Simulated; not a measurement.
Crystal: KMnF3.

```
CELL_PARAMETERS angstrom
4.18930 0.00000 0.00000
0.00000 4.18930 0.00000
0.00000 0.00000 4.18930
ATOMIC_POSITIONS crystal
Mn 0.00000 0.00000 0.00000
K 0.50000 0.50000 0.50000
F 0.00000 0.00000 0.50000
F 0.00000 0.50000 0.00000
F 0.50000 0.00000 0.00000
```

Base run:

* Program: an electronic-structure code
* Functional: PBE
* Potentials or basis: built-in PAW
* Cutoff: 420 eV (not typed: the program's choice for these potentials)
* k mesh: 5 × 5 × 5
* Occupations: fermi-dirac, width 0.05 eV
* Spin: collinear spin, ferromagnetic start
* Starting moments: [2.0, 0.0, 0.0, 0.0, 0.0] μB
* Fixed moment: 2 μB

Its results: pressure -6.2 GPa; site moments Mn +1.74; K -0.00; F +0.01 μB.

Question: The run is repeated on the same cell with these changes: fixed moment from 2 μB to 6 μB; moments at the start from [2.0, 0.0, 0.0, 0.0, 0.0] to [6.0, 0.0, 0.0, 0.0, 0.0]. What comes out?

Answer: Pressure 11.5 GPa; site moments Mn +4.19; K +0.04; F +0.26 μB.

Caveats: the total moment is fixed, so each spin has its own Fermi level; a cell with one magnetic atom can't hold antiferromagnetic order, which such compounds often take; the thresholds are loose for stress.

Of two timed runs behind this (PBE single point; inputs of 5 atoms), the shorter needed 1.6 s of wall time and the longer 2 s, on 2 threads of Intel Xeon Platinum 8488C (Sapphire Rapids). The hosts were shared, so the times are rough. The program was a development build.
